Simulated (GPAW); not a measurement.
# SnAs (Fm-3m) in GPAW: reference runs

Aim: a first look at SnAs with PBE, on the cell as given.

Everything below comes from runs of GPAW 26.7.0. Logs are shortened: lines on timing, memory, paths and dates and some standing lists are left out, and cuts for length are marked. The log counts tension as positive stress, the text compression.

## (1) Starting point

The structure is cubic, space group Fm-3m (No. 225). Conventional cell: a = 5.681 Å, b = 5.681 Å, c = 5.681 Å, α = 90.00°, β = 90.00°, γ = 90.00°. Around Sn (site symmetry m-3m) lie 6 As at 2.84 Å. Around As (site symmetry m-3m) lie 6 Sn at 2.84 Å.

## (2) Single point, PBE

run.py

```python
from ase import Atoms
from ase.dft.bandgap import bandgap
from ase.io import write
from ase.units import Bohr, GPa
from gpaw import GPAW, PW
from gpaw.elf import elf_from_dft_calculation

atoms = Atoms(['Sn', 'As'],
              cell=[[0.0, 2.8405, 2.8405],
                    [2.8405, 0.0, 2.8405],
                    [2.8405, 2.8405, 0.0]],
              scaled_positions=[[0.0, 0.0, 0.0],
                                [0.5, 0.5, 0.5]],
              pbc=True)

calc = GPAW(mode=PW(600),
            xc='PBE',
            kpts={'size': (8, 8, 8), 'gamma': True},
            occupations={'name': 'fermi-dirac', 'width': 0.05},
            nbands=18,
            convergence={'density': 1e-05, 'energy': 1e-05},
            maxiter=150,
            txt='gpaw.txt')
atoms.calc = calc
energy = atoms.get_potential_energy()
forces = atoms.get_forces()
stress = atoms.get_stress()
calc.write('gs.gpw')
write('result.traj', atoms)
print(f'Energy: {energy:.6f} eV')
print('Forces (eV/A):')
print(forces.round(4))
print('Stress (GPa):', (stress / GPa).round(3))
print('Fermi level:', round(calc.get_fermi_level(), 4), 'eV')
print(f'Gap: {bandgap(calc)[0]:.4f} eV, direct: {bandgap(calc, direct=True)[0]:.4f} eV')

# fields on the real-space grid
write('density.cube', atoms, data=calc.get_pseudo_density() * Bohr**3)
write('potential.cube', atoms, data=calc.get_electrostatic_potential())
write('elf.cube', atoms, data=elf_from_dft_calculation(calc).data)
```

Potentials or basis: GPAW PAW data sets (gpaw-data 1.2.1), pw.

Started as:

```
$ OMP_NUM_THREADS=1 python run.py
```

gpaw.txt:

```text
__  _  _
 | _ |_)|_||  |
 |__||  | ||/\| - 26.7.0

Input parameters:
  mode=PW(ecut=600.0),
  convergence={'density': 1e-05, 'energy': 1e-05},
  kpts=MonkhorstPack(size=(8, 8, 8), gamma=True),
  maxiter=150,
  nbands=18,
  occupations=Occupations(name='fermi-dirac', width=0.05),
  xc=XC(name='PBE')

Diagonalizing LCAO Hamiltonian
Converting LCAO to pw mode

                As

       Sn

Atoms  # Å, Bohr magnetons
|   | symbol |        x |        y |        z |    initial magnetic moments |
|---|--------|----------|----------|----------|-----------------------------|
| 0 |     Sn | 0.000000 | 0.000000 | 0.000000 | ( 0.0000,  0.0000,  0.0000) |
| 1 |     As | 2.840500 | 2.840500 | 2.840500 | ( 0.0000,  0.0000,  0.0000) |

Unit cell  # Å
| periodic |        x |        y |        z |  lengths |    angles |
|----------|----------|----------|----------|----------|-----------|
|      yes | 0.000000 | 2.840500 | 2.840500 | 4.017074 | 60.000000 |
|      yes | 2.840500 | 0.000000 | 2.840500 | 4.017074 | 60.000000 |
|      yes | 2.840500 | 2.840500 | 0.000000 | 4.017074 | 60.000000 |

Number of symmetries: 48
Symmetry operations  # r_c * U_cc + t_c -> r_c
|    | kind |            matrix            |
|----|------|------------------------------|
|  0 |  σ   |  1, 0, 0,  1, 0,-1,  1,-1, 0 |
|  1 |  C2  |  1, 0, 0,  1,-1, 0,  1, 0,-1 |
|  2 |  E   |  1, 0, 0,  0, 1, 0,  0, 0, 1 |
|  3 |  σ   |  1, 0, 0,  0, 0, 1,  0, 1, 0 |
|  4 |  C4  |  1, 0,-1,  1, 0, 0,  1,-1, 0 |
|  5 |  S6  |  1, 0,-1,  1,-1, 0,  1, 0, 0 |
|  6 |  σ   |  1, 0,-1,  0, 1,-1,  0, 0,-1 |
|  7 |  C3  |  1, 0,-1,  0, 0,-1,  0, 1,-1 |
|  8 |  S6  |  1,-1, 0,  1, 0, 0,  1, 0,-1 |
|  9 |  C4  |  1,-1, 0,  1, 0,-1,  1, 0, 0 |
| 10 |  C3  |  1,-1, 0,  0,-1, 1,  0,-1, 0 |
| 11 |  σ   |  1,-1, 0,  0,-1, 0,  0,-1, 1 |
| 12 |  σ   |  0, 1, 0,  1, 0, 0,  0, 0, 1 |
| 13 |  C4  |  0, 1, 0,  0, 1,-1, -1, 1, 0 |
| 14 |  C3  |  0, 1, 0,  0, 0, 1,  1, 0, 0 |
| 15 |  S6  |  0, 1, 0, -1, 1, 0,  0, 1,-1 |
| 16 |  C2  |  0, 1,-1,  1, 0,-1,  0, 0,-1 |
| 17 |  σ   |  0, 1,-1,  0, 1, 0, -1, 1, 0 |
| 18 |  S4  |  0, 1,-1,  0, 0,-1,  1, 0,-1 |
| 19 |  C4  |  0, 1,-1, -1, 1, 0,  0, 1, 0 |
| 20 |  C3  |  0, 0, 1,  1, 0, 0,  0, 1, 0 |
| 21 |  σ   |  0, 0, 1,  0, 1, 0,  1, 0, 0 |
| 22 |  S6  |  0, 0, 1,  0,-1, 1, -1, 0, 1 |
| 23 |  C4  |  0, 0, 1, -1, 0, 1,  0,-1, 1 |
| 24 |  S4  |  0, 0,-1,  1, 0,-1,  0, 1,-1 |
| 25 |  C3  |  0, 0,-1,  0, 1,-1,  1, 0,-1 |
| 26 |  C2  |  0, 0,-1,  0,-1, 0, -1, 0, 0 |
| 27 |  S6  |  0, 0,-1, -1, 0, 0,  0,-1, 0 |
| 28 |  S4  |  0,-1, 1,  1,-1, 0,  0,-1, 0 |
| 29 |  C4  |  0,-1, 1,  0, 0, 1, -1, 0, 1 |
| 30 |  C2  |  0,-1, 1,  0,-1, 0,  1,-1, 0 |
| 31 |  σ   |  0,-1, 1, -1, 0, 1,  0, 0, 1 |
| 32 |  C3  |  0,-1, 0,  1,-1, 0,  0,-1, 1 |
| 33 |  S6  |  0,-1, 0,  0, 0,-1, -1, 0, 0 |
| 34 |  S4  |  0,-1, 0,  0,-1, 1,  1,-1, 0 |
| 35 |  C2  |  0,-1, 0, -1, 0, 0,  0, 0,-1 |
| 36 |  C2  | -1, 1, 0,  0, 1, 0,  0, 1,-1 |
| 37 |  S6  | -1, 1, 0,  0, 1,-1,  0, 1, 0 |
| 38 |  S4  | -1, 1, 0, -1, 0, 1, -1, 0, 0 |
| 39 |  C3  | -1, 1, 0, -1, 0, 0, -1, 0, 1 |
| 40 |  S6  | -1, 0, 1,  0, 0, 1,  0,-1, 1 |
| 41 |  C2  | -1, 0, 1,  0,-1, 1,  0, 0, 1 |
| 42 |  C3  | -1, 0, 1, -1, 1, 0, -1, 0, 0 |
| 43 |  S4  | -1, 0, 1, -1, 0, 0, -1, 1, 0 |
| 44 |  C2  | -1, 0, 0,  0, 0,-1,  0,-1, 0 |
| 45 |  i   | -1, 0, 0,  0,-1, 0,  0, 0,-1 |
| 46 |  σ   | -1, 0, 0, -1, 1, 0, -1, 0, 1 |
| 47 |  C2  | -1, 0, 0, -1, 0, 1, -1, 1, 0 |

BZ-sampling:
  Number of BZ points: 512
  Number of IBZ points: 29

  Monkhorst-Pack size: [8, 8, 8]
  Monkhorst-Pack shift: [0.0625, 0.0625, 0.0625]

K-points  # in reciprocal-cell coordinates
|     |                                coordinates |     weight |
|-----|--------------------------------------------|------------|
|   0 | (  0.00000000,   0.00000000,   0.00000000) | 0.00195312 |
|   1 | (  0.12500000,   0.12500000,   0.00000000) | 0.01171875 |
|   2 | (  0.12500000,   0.12500000,   0.12500000) | 0.01562500 |
|   3 | (  0.25000000,   0.12500000,   0.12500000) | 0.02343750 |
|   4 | (  0.25000000,   0.25000000,   0.00000000) | 0.01171875 |
|   5 | (  0.25000000,   0.25000000,   0.12500000) | 0.04687500 |
|   6 | (  0.25000000,   0.25000000,   0.25000000) | 0.01562500 |
|   7 | (  0.37500000,   0.25000000,  -0.37500000) | 0.04687500 |
|   8 | (  0.37500000,   0.25000000,   0.12500000) | 0.04687500 |
|   9 | (  0.37500000,   0.25000000,   0.25000000) | 0.04687500 |
| ... |                                            |            |
|  28 | (  0.50000000,   0.50000000,   0.50000000) | 0.00781250 |

Plane wave coefficients: 1543
Cutoff: 600.0 eV

Spin-components: 1 (collinear spins)
Bands:           18
Projectors:      11
Spin-degeneracy: 2
Datatype:        complex128

Density:
  Valence electrons: 19.0
  Components: 1
  Grid points: [24 24 24]
  Charge: 0.0  # |e|

Potential:
  Grid points: [24 24 24]

species:
  Sn:
    name:    Tin
    Z:       50.0
    valence: 14
    core:    36
    charge:  0.0  # [|e|]
    compensation charges:
      type: gauss
      rc: 0.38  # [Å]
      lmax: 2
    cutoffs:
      filter: 2.23  # [Å]
      core: 2.35  # [Å]
    projectors
    | kind |    occ | energy [eV] | rcut [Å] |
    |------|--------|-------------|----------|
    |   5s |  2.000 |     -10.538 |    1.201 |
    |   5p |  2.000 |      -3.696 |    1.270 |
    |   4d | 10.000 |     -25.845 |    1.185 |
    |    s |        |      16.674 |    1.201 |
    |    p |        |      23.515 |    1.270 |
    |    d |        |       1.367 |    1.185 |

    Using partial waves for Sn as LCAO basis

  As:
    name:    Arsenic
    Z:       33.0
    valence: 5
    core:    28
    charge:  0.0  # [|e|]
    compensation charges:
      type: gauss
      rc: 0.33  # [Å]
      lmax: 2
    cutoffs:
      filter: 1.87  # [Å]
      core: 2.96  # [Å]
    projectors
    | kind |    occ | energy [eV] | rcut [Å] |
    |------|--------|-------------|----------|
    |   4s |  2.000 |     -14.487 |    1.058 |
    |   4p |  3.000 |      -5.196 |    1.058 |
    |    s |        |      12.725 |    1.058 |
    |    p |        |      22.016 |    1.058 |
    |    d |        |       0.000 |    1.058 |

    Using partial waves for As as LCAO basis

Reference energy: -229513.666907  # eV

eigensolver:
  PPCG
  Converge bands: occupied
  niter=2

density mixing:
  MSR1-Mixer
  Pratt-step length: 0.05
  Maximum mixing coefficient: 0.75
  Old densities: 10
  SVD Regularization: 0.005
  Good broyden scale: 1.0
  Trust region scale: 1.0
  Backstep threshold: 4.0
  History deletion threshold: 6.0
  Fourier metric: weight=20.0, sigma=0.015

occupation numbers:
  Fermi-Dirac:
    width: 0.0500  # eV

poisson solver:
  ecut: 4800.0  # eV

xc functional:
[... 9 lines left out ...]
|iter     | |      energy | eigst |  dens |
|---------|-|-------------|-------|-------|
|iter:   1| |   -8.848974 | -0.07 |       |
|iter:   2| |   -8.831717 | -2.57 | -1.36 |
|iter:   3| |   -8.771238 | -2.37 | -1.40 |
|iter:   4| |   -8.773152 | -3.85 | -2.01 |
|iter:   5| |   -8.773447 | -4.42 | -2.52 |
|iter:   6| |   -8.773456 | -6.10 | -3.36 |
|iter:   7| |   -8.773457c| -7.11 | -4.03 |
|iter:   8| |   -8.773457c| -7.75c| -4.80 |
|iter:   9| |   -8.773457c| -8.19c| -5.93c|

Converged in 9 steps
Energy contributions relative to reference atoms: (reference = -229513.666907)

Energy contributions:
  Kinetic:          18.564211
  Coulomb:         -16.784966
  Zero:             -0.033399
  External:          0.000000
  Xc:              -10.514554
  Entropy:          -0.009497
  Spinorbit:         0.000000
  ----------------------------
  Free energy:      -8.778206
  Extrapolated:     -8.773457

dipole moment: (-19.158699, -19.158699, -19.158699)  # |e|*Ang

Fermi level: 7.477
Eigenvalues  # (at kpt = [0.000, 0.000, 0.000])
| band index |      eig [eV] | occ [0-2] |
|------------|---------------|-----------|
|          0 |       -14.036 |     2.000 |
|        ... |               |           |
|          2 |       -14.024 |     2.000 |
|          3 |       -14.024 |     2.000 |
|          4 |       -14.024 |     2.000 |
|          5 |        -5.796 |     2.000 |
|          6 |         5.085 |     2.000 |
|          7 |         6.419 |     2.000 |
[... 8 lines left out ...]
|         16 |        15.656 |     0.000 |
|         17 |        16.491 |     0.000 |

No gap
No difference between direct/indirect transitions

Forces  # eV/Ang
|       x |        y |       z |
|---------|----------|---------|
| 0.00000 | -0.00000 | 0.00000 |  # Sn   0
| 0.00000 |  0.00000 | 0.00000 |  # As   1

Stress tensor  # eV/Ang^3
|         x |         y |         z |
|-----------|-----------|-----------|
| -0.029035 |  0.000000 |  0.000000 |
|  0.000000 | -0.029035 | -0.000000 |
|  0.000000 | -0.000000 | -0.029035 |

# Writing to gs.gpw (mode='')
```

stdout:

```text
Energy: -8.773457 eV
Forces (eV/A):
[[ 0. -0.  0.]
 [ 0.  0.  0.]]
Stress (GPa): [-4.652 -4.652 -4.652 -0.     0.     0.   ]
Fermi level: 7.4768 eV
Gap: 0.0000 eV, direct: 0.0000 eV
```

Run time: 8.8 s. Hardware: 1 thread of Intel Xeon 6975P-C (Granite Rapids), shared host; peak memory 0.16 GiB.

What came out:

```yaml
Free_energy: -8.7782 eV
Pressure: 4.7 GPa
Band_gap_on_the_k_mesh: none (metal or under the smearing width)
```

Levels at points of the mesh, in eV from the Fermi level:
| k point | band 7 | band 8 | band 9 | band 10 | band 11 | band 12 |
| --- | --- | --- | --- | --- | --- | --- |
| (0.00, 0.00, 0.00) | -2.39 | -1.06 | -1.06 | -1.06 | 5.67 | 5.67 |
| (0.50, 0.50, 0.00) | -5.90 | -5.42 | -3.32 | -3.32 | 2.76 | 7.80 |
| (0.50, 0.50, 0.50) | -8.52 | -0.57 | -0.57 | 0.99 | 1.43 | 1.43 |
